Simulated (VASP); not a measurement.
# CsH (Pm-3m) in VASP: notebook

Aim: see how the results for CsH move with the level of theory and the settings. Levels: LMBJ, RPBE+D3(BJ), RPBE. Tasks: single point, atomic charges.

All numbers are computed with VASP 6.6.1; they aren't measurements. Logs are shortened: lines on timing, memory, paths and dates and some standing lists are left out, and cuts for length are marked.

## Step 1: Starting point

The structure is cubic, space group Pm-3m (No. 221). The conventional cell has a = 3.818 Å, b = 3.818 Å, c = 3.818 Å, α = 90.00°, β = 90.00°, γ = 90.00°. Cs (site symmetry m-3m) is surrounded by 8 H at 3.31 Å. H (site symmetry m-3m) has 8 Cs at 3.31 Å as nearest neighbours.

The cell comes from a database or a generator and needn't be the stable form of this composition.

## Step 2: Single point, LMBJ, spin-orbit coupling, no magnetisation

File POSCAR:

```
CsH
1.0
    3.8184085400      0.0000000000      0.0000000000
    0.0000000000      3.8184085400      0.0000000000
    0.0000000000      0.0000000000      3.8184085400
Cs H
1 1
Direct
    0.0000000000      0.0000000000      0.0000000000
    0.5000000000      0.5000000000      0.5000000000
```

File INCAR.step1:

```
PREC = Accurate
ENCUT = 520
EDIFF = 1E-5
ISMEAR = 0
SIGMA = 0.3
LREAL = F
LASPH = T
NELM = 100
ALGO = Normal
ISIF = 2
LWAVE = T
LNONCOLLINEAR = T
MAGMOM = 0 0 0 0 0 0
LORBIT = 11
LSORBIT = T
GGA_COMPAT = F
NBANDS = 22
ISYM = 0
GGA = PE
```

File INCAR.step2:

```
PREC = Accurate
ENCUT = 520
EDIFF = 1E-7
ISMEAR = 0
SIGMA = 0.3
LREAL = F
LASPH = T
NELM = 100
ALGO = Normal
ISIF = 2
LWAVE = F
LCHARG = T
LNONCOLLINEAR = T
MAGMOM = 0 0 0 0 0 0
LORBIT = 11
LSORBIT = T
GGA_COMPAT = F
METAGGA = LMBJ
LVHAR = T
NBANDS = 22
ISYM = 0
ISTART = 1
```

File KPOINTS:

```
regular mesh
0
Gamma
  5 5 5
```

Potentials or basis: VASP PAW PBE potentials, release 64 (Cs_sv, H).

Command:

```sh
$ cat potpaw_PBE.64/Cs_sv/POTCAR potpaw_PBE.64/H/POTCAR > POTCAR
$ cp INCAR.step1 INCAR
$ mpirun -np 1 vasp_ncl > vasp.out
$ cp INCAR.step2 INCAR
$ mpirun -np 1 vasp_ncl > vasp.out
```

OUTCAR:

```text
PREC = Accurate
   ENCUT = 520
   EDIFF = 1E-7
   ISMEAR = 0
   LREAL = F
   LASPH = T
   NELM = 100
   ISIF = 2
   LNONCOLLINEAR = T
   LORBIT = 11
   LSORBIT = T
   METAGGA = LMBJ
   ISYM = 0
   ISTART = 1

 ion  position               nearest neighbor table
   1  0.000  0.000  0.000-
   2  0.500  0.500  0.500-

IMPORTANT INFORMATION: All symmetrisations will be switched off!
NOSYMM: (Re-)initialisation of all symmetry stuff for point group C_1.

----------------------------------------------------------------------------------------

                                     Primitive cell

  volume of cell :      55.6733

  direct lattice vectors                    reciprocal lattice vectors
     3.818408540  0.000000000  0.000000000     0.261889211  0.000000000  0.000000000
     0.000000000  3.818408540  0.000000000     0.000000000  0.261889211  0.000000000
     0.000000000  0.000000000  3.818408540     0.000000000  0.000000000  0.261889211

  length of vectors
     3.818408540  3.818408540  3.818408540     0.261889211  0.261889211  0.261889211

  position of ions in fractional coordinates (direct lattice)
     0.000000000  0.000000000  0.000000000
     0.500000000  0.500000000  0.500000000

  ion indices of the primitive-cell ions
   primitive index   ion index
                 1           1
                 2           2

----------------------------------------------------------------------------------------

 KPOINTS: regular mesh

Automatic generation of k-mesh.
 Grid dimensions read from file:
 generate k-points for:    5    5    5

 Generating k-lattice:

  Cartesian coordinates                     Fractional coordinates (reciprocal lattice)
     0.052377842  0.000000000  0.000000000     0.200000000  0.000000000  0.000000000
     0.000000000  0.052377842  0.000000000     0.000000000  0.200000000  0.000000000
     0.000000000  0.000000000  0.052377842     0.000000000  0.000000000  0.200000000

  Length of vectors
     0.052377842  0.052377842  0.052377842

  Shift w.r.t. Gamma in fractional coordinates (k-lattice)
     0.000000000  0.000000000  0.000000000

 Subroutine IBZKPT returns following result:
[... 718 lines left out ...]
  Total       31.4925815     31.4925815     31.4925815     -0.0000000     -0.0000000      0.0000000
  in kB      906.2993446    906.2993452    906.2993445     -0.0000001     -0.0000000      0.0000000
  external PRESSURE =     906.2993448 kB  Pullay stress =       0.0000000 kB

 VOLUME and BASIS-vectors are now :
 -----------------------------------------------------------------------------
  energy-cutoff  :      520.00
  volume of cell :       55.67
      direct lattice vectors                 reciprocal lattice vectors
     3.818408540  0.000000000  0.000000000     0.261889211  0.000000000  0.000000000
     0.000000000  3.818408540  0.000000000     0.000000000  0.261889211  0.000000000
     0.000000000  0.000000000  3.818408540     0.000000000  0.000000000  0.261889211

 POSITION                                       TOTAL-FORCE (eV/Angst)
 -----------------------------------------------------------------------------------
      0.00000      0.00000      0.00000         0.000000     -0.000000      0.000000
      1.90920      1.90920      1.90920        -0.000000      0.000000     -0.000000
 -----------------------------------------------------------------------------------
    total drift:                                0.000000     -0.000000      0.000000

  FREE ENERGIE OF THE ION-ELECTRON SYSTEM (eV)
  ---------------------------------------------------
  free  energy   TOTEN  =       373.3855630055 eV

  energy  without entropy=      373.3855630055  energy(sigma->0) =      373.38556301

 Spin-Orbit-Coupling matrix elements

 Ion:    1  E_soc:     -0.2997695
 l=   1
     0.0000000    -0.0499448    -0.0499448
    -0.0499448     0.0000000    -0.0499448
    -0.0499448    -0.0499448     0.0000000
 l=   2
     0.0000000    -0.0000106     0.0000000    -0.0000106    -0.0000062
    -0.0000106     0.0000000    -0.0000046    -0.0000106    -0.0000015
     0.0000000    -0.0000046     0.0000000    -0.0000046     0.0000000
    -0.0000106    -0.0000106    -0.0000046     0.0000000    -0.0000015
    -0.0000062    -0.0000015     0.0000000    -0.0000015     0.0000000
 l=   3
     0.0000000     0.0000000     0.0000000     0.0000000     0.0000000     0.0000000     0.0000000
     0.0000000     0.0000000     0.0000000     0.0000000     0.0000000     0.0000000     0.0000000
     0.0000000     0.0000000     0.0000000     0.0000000     0.0000000     0.0000000     0.0000000
     0.0000000     0.0000000     0.0000000     0.0000000     0.0000000     0.0000000     0.0000000
     0.0000000     0.0000000     0.0000000     0.0000000     0.0000000     0.0000000     0.0000000
     0.0000000     0.0000000     0.0000000     0.0000000     0.0000000     0.0000000     0.0000000
     0.0000000     0.0000000     0.0000000     0.0000000     0.0000000     0.0000000     0.0000000

 Ion:    2  E_soc:     -0.0000000
 l=   1
     0.0000000    -0.0000000    -0.0000000
    -0.0000000     0.0000000    -0.0000000
    -0.0000000    -0.0000000     0.0000000
 l=   2
     0.0000000     0.0000000     0.0000000     0.0000000     0.0000000
     0.0000000     0.0000000     0.0000000     0.0000000     0.0000000
     0.0000000     0.0000000     0.0000000     0.0000000     0.0000000
     0.0000000     0.0000000     0.0000000     0.0000000     0.0000000
     0.0000000     0.0000000     0.0000000     0.0000000     0.0000000
 l=   3
     0.0000000     0.0000000     0.0000000     0.0000000     0.0000000     0.0000000     0.0000000
     0.0000000     0.0000000     0.0000000     0.0000000     0.0000000     0.0000000     0.0000000
     0.0000000     0.0000000     0.0000000     0.0000000     0.0000000     0.0000000     0.0000000
     0.0000000     0.0000000     0.0000000     0.0000000     0.0000000     0.0000000     0.0000000
     0.0000000     0.0000000     0.0000000     0.0000000     0.0000000     0.0000000     0.0000000
     0.0000000     0.0000000     0.0000000     0.0000000     0.0000000     0.0000000     0.0000000
     0.0000000     0.0000000     0.0000000     0.0000000     0.0000000     0.0000000     0.0000000

 total charge

# of ion       s       p       d       tot
------------------------------------------
    1        2.369   4.919   0.036   7.324
    2        0.555   0.000   0.000   0.555
--------------------------------------------------
tot          2.924   4.919   0.036   7.880

 magnetization (x)

# of ion       s       p       d       tot
------------------------------------------
    1        0.000  -0.000   0.000   0.000
    2        0.000   0.000   0.000   0.000
--------------------------------------------------
tot          0.000  -0.000   0.000   0.000

 magnetization (y)

# of ion       s       p       d       tot
------------------------------------------
    1        0.000  -0.000   0.000   0.000
    2        0.000   0.000   0.000   0.000
--------------------------------------------------
tot          0.000  -0.000   0.000   0.000

 magnetization (z)

# of ion       s       p       d       tot
------------------------------------------
    1        0.000   0.000   0.000   0.000
    2       -0.000  -0.000   0.000  -0.000
--------------------------------------------------
tot         -0.000   0.000   0.000  -0.000
```

Wall time 12 min (1 thread of Intel Xeon 6975P-C (Granite Rapids), shared host); peak memory 0.45 GiB.

These settings aren't checked as converged: the numbers below hold their error.

Results:

```yaml
Valence_electrons_inside_the_program's_atomic_spheres: Cs 7.32; H 0.56
```

Caveat: the PAW data sets were made with another functional, which shifts forces and pressure a little.

## Step 3: Atomic charges, RPBE+D3(BJ)

File INCAR:

```
SYSTEM = CsH
PREC = Accurate ; ENCUT = 520
EDIFF = 1E-6 ; ISMEAR = 0
SIGMA = 0.01 ; LREAL = .FALSE.
LASPH = .TRUE. ; NELM = 100
ALGO = Fast ; ISIF = 2
LWAVE = .FALSE. ; LCHARG = .FALSE.
GGA = RP ; IVDW = 12
LORBIT = 11
```

File KPOINTS:

```
regular mesh
0
G
  7 7 7
  0 0 0
```

File POSCAR:

```
CsH
3.8184
    1.000002236539      0.000000000000      0.000000000000
    0.000000000000      1.000002236539      0.000000000000
    0.000000000000      0.000000000000      1.000002236539
Cs H
1 1
Direct
    0.0000000000      0.0000000000      0.0000000000
    0.5000000000      0.5000000000      0.5000000000
```

Potentials or basis: VASP PAW PBE potentials, release 64 (Cs_sv, H).

Command:

```sh
$ cat potpaw_PBE.64/Cs_sv/POTCAR potpaw_PBE.64/H/POTCAR > POTCAR
$ mpirun -np 1 vasp_std > vasp.out
```

OUTCAR:

```text
SYSTEM = CsH
   PREC = Accurate
   ENCUT = 520
   EDIFF = 1E-6
   ISMEAR = 0
   LREAL = .FALSE.
   LASPH = .TRUE.
   NELM = 100
   ISIF = 2
   GGA = RP
   IVDW = 12
   LORBIT = 11
 IVDW          = 12

 ion  position               nearest neighbor table
   1  0.000  0.000  0.000-
   2  0.500  0.500  0.500-

  LATTYP: Found a simple cubic cell.
 ALAT       =     3.8184085400

  Lattice vectors:

 A1 = (   3.8184085400,   0.0000000000,   0.0000000000)
 A2 = (   0.0000000000,   3.8184085400,   0.0000000000)
 A3 = (   0.0000000000,   0.0000000000,   3.8184085400)

Analysis of symmetry for initial positions (statically):
=====================================================================
 Subroutine PRICEL returns:
 Original cell was already a primitive cell.

 Routine SETGRP: Setting up the symmetry group for a
 simple cubic supercell.

 Subroutine GETGRP returns: Found 48 space group operations
 (whereof 48 operations were pure point group operations)
 out of a pool of 48 trial point group operations.

The static configuration has the point symmetry O_h .

Analysis of symmetry for dynamics (positions and initial velocities):
=====================================================================
 Subroutine PRICEL returns:
 Original cell was already a primitive cell.

 Routine SETGRP: Setting up the symmetry group for a
 simple cubic supercell.

 Subroutine GETGRP returns: Found 48 space group operations
 (whereof 48 operations were pure point group operations)
 out of a pool of 48 trial point group operations.

The dynamic configuration has the point symmetry O_h .

 Subroutine INISYM returns: Found 48 space group operations
 (whereof 48 operations are pure point group operations),
 and found     1 'primitive' translations

----------------------------------------------------------------------------------------

                                     Primitive cell

  volume of cell :      55.6733

  direct lattice vectors                    reciprocal lattice vectors
[... 117 lines left out ...]
  volume of cell :       55.67
 maximum number of plane-waves:      1511
   NGX = 15   NGY = 15   NGZ = 15

 number of electron      10.0000000 magnetization

 Free energy of the ion-electron system (eV)
  ---------------------------------------------------
  ext. energy  EPLUGINS =         0.00000000
  ---------------------------------------------------
  free energy    TOTEN  =        -4.22824564 eV

  energy without entropy =       -4.22824564  energy(sigma->0) =       -4.22824564

 E-fermi :   0.6886     XC(G=0):  -7.6883

 val. band max:        0.5682452897   @ k =   0.4286   0.4286   0.4286
 cond. band min:       3.8104770453   @ k =   0.4286   0.0000   0.0000
 fundamental gap:      3.2422317556
 Fermi energy:         0.6886135753

 k-point     1 :       0.0000    0.0000    0.0000
  band No.  band energies     occupation
      1     -21.0468      2.00000
      2      -7.1513      2.00000
      3      -7.1513      2.00000
      4      -7.1513      2.00000
      5      -1.0822      2.00000
      6       4.3168      0.00000
      7       4.3168      0.00000
      8       8.0995      0.00000
      9      10.1918      0.00000
[... 217 lines left out ...]
 k-point    20 :       0.4286    0.4286    0.4286
  band No.  band energies     occupation
      1     -20.6324      2.00000
      2      -8.0718      2.00000
      3      -8.0586      2.00000
      4      -8.0586      2.00000
      5       0.5682      2.00000
      6       3.8792      0.00000
      7       3.8792      0.00000
      8       4.3566      0.00000
      9      10.8896      0.00000

------------------------ aborting loop because EDIFF is reached ----------------------------------------

 Edisp (eV)   -1.84865

 E8    (eV) :    -1.4232

  FORCE on cell =-STRESS in cart. coord.  units (eV):
  Direction    XX          YY          ZZ          XY          YZ          ZX
  --------------------------------------------------------------------------------------
  -------------------------------------------------------------------------------------
  Total      -2.15828    -2.15828    -2.15828     0.00000    -0.00000    -0.00000
  in kB     -62.11142   -62.11142   -62.11142     0.00000    -0.00000    -0.00000
  external pressure =      -62.11 kB  Pullay stress =        0.00 kB

 VOLUME and BASIS-vectors are now :
 -----------------------------------------------------------------------------
  energy-cutoff  :      520.00
  volume of cell :       55.67
      direct lattice vectors                 reciprocal lattice vectors
     3.818408540  0.000000000  0.000000000     0.261889211  0.000000000  0.000000000
     0.000000000  3.818408540  0.000000000     0.000000000  0.261889211  0.000000000
     0.000000000  0.000000000  3.818408540     0.000000000  0.000000000  0.261889211

 POSITION                                       TOTAL-FORCE (eV/Angst)
 -----------------------------------------------------------------------------------
      0.00000      0.00000      0.00000         0.000000      0.000000      0.000000
      1.90920      1.90920      1.90920         0.000000      0.000000      0.000000
 -----------------------------------------------------------------------------------
    total drift:                                0.000000      0.000000      0.000000

  FREE ENERGIE OF THE ION-ELECTRON SYSTEM (eV)
  ---------------------------------------------------
  free  energy   TOTEN  =        -6.0768943511 eV

  energy  without entropy=       -6.0768943511  energy(sigma->0) =       -6.07689435

 total charge

# of ion       s       p       d       tot
------------------------------------------
    1        1.839   4.726   0.042   6.608
    2        0.492   0.000   0.000   0.492
--------------------------------------------------
tot          2.331   4.726   0.042   7.100
```

stdout:

```text
POSCAR found type information on POSCAR CsH
 POSCAR found :  2 types and       2 ions
 scaLAPACK will be used
 -----------------------------------------------------------------------------
|                                                                             |
|                                                                             |
|     You enforced a specific xc type in the INCAR file but a different       |
|     I HOPE YOU KNOW WHAT YOU ARE DOING!                                     |
|                                                                             |
 -----------------------------------------------------------------------------

 LDA part: xc-table for (Slater+PW92), standard interpolation
 POSCAR, INCAR and KPOINTS ok, starting setup
 FFT: planning ... GRIDC
 FFT: planning ... GRID_SOFT
 FFT: planning ... GRID
 WAVECAR not read
 entering main loop
```

Wall time 4.5 s (1 thread of Intel Xeon 6975P-C (Granite Rapids), shared host); peak memory 0.16 GiB.

What came out:

- Free energy: -6.0769 eV
- Pressure: -6.2 GPa
- Band gap on the k mesh: 3.24 eV, indirect (least direct gap 3.31 eV)
- Valence electrons inside the program's atomic spheres: Cs 6.61; H 0.49
- Dispersion energy per atom: -0.924 eV

Caveat: the PAW data sets were made with another functional, which shifts forces and pressure a little; spin-orbit coupling is left out, which moves the levels of the heavy elements; an odd mesh through Γ misses points on the zone boundary, where band edges often lie.

## Step 4: Single point, RPBE

File INCAR:

```
ALGO = Normal ; EDIFF = 1E-7
ENCUT = 550 ; GGA = RP
ISIF = 2 ; ISMEAR = 0
LASPH = T ; LCHARG = F
LREAL = F ; LWAVE = F
NBANDS = 12 ; NELM = 60
PREC = Accurate ; SIGMA = 0.05
```

File KPOINTS:

```
k-points
0
Gamma
  7 7 7
```

File POSCAR:

```
CsH
1.0
    3.8184085400      0.0000000000      0.0000000000
    0.0000000000      3.8184085400      0.0000000000
    0.0000000000      0.0000000000      3.8184085400
Cs H
1 1
Direct
    0.0000000000      0.0000000000      0.0000000000
    0.5000000000      0.5000000000      0.5000000000
```

Potentials or basis: VASP PAW PBE potentials, release 64 (Cs_sv_GW, H_GW).

Command:

```sh
$ cat potpaw_PBE.64/Cs_sv_GW/POTCAR potpaw_PBE.64/H_GW/POTCAR > POTCAR
$ mpirun -np 1 vasp_std > vasp.out
```

Wall time 13 s (1 thread of Intel Xeon 6975P-C (Granite Rapids), shared host); peak memory 0.18 GiB.

Results (log left out):

* Free energy: -5.8757 eV
* Pressure: 1.6 GPa
* Band gap on the k mesh: 3.27 eV, indirect (least direct gap 3.33 eV)

Levels at points of the mesh, in eV from the valence-band top:
```csv
k point,band 2,band 3,band 4,band 5,band 6,band 7,band 8,band 9
"(0.00, 0.00, 0.00)",-7.69,-7.69,-7.69,-1.63,3.78,3.78,7.56,9.69
```

Caveat: the PAW data sets were made with another functional, which shifts forces and pressure a little; spin-orbit coupling is left out, which moves the levels of the heavy elements; an odd mesh through Γ misses points on the zone boundary, where band edges often lie. A hybrid or GW would open this gap; RPBE tends to underestimate it.
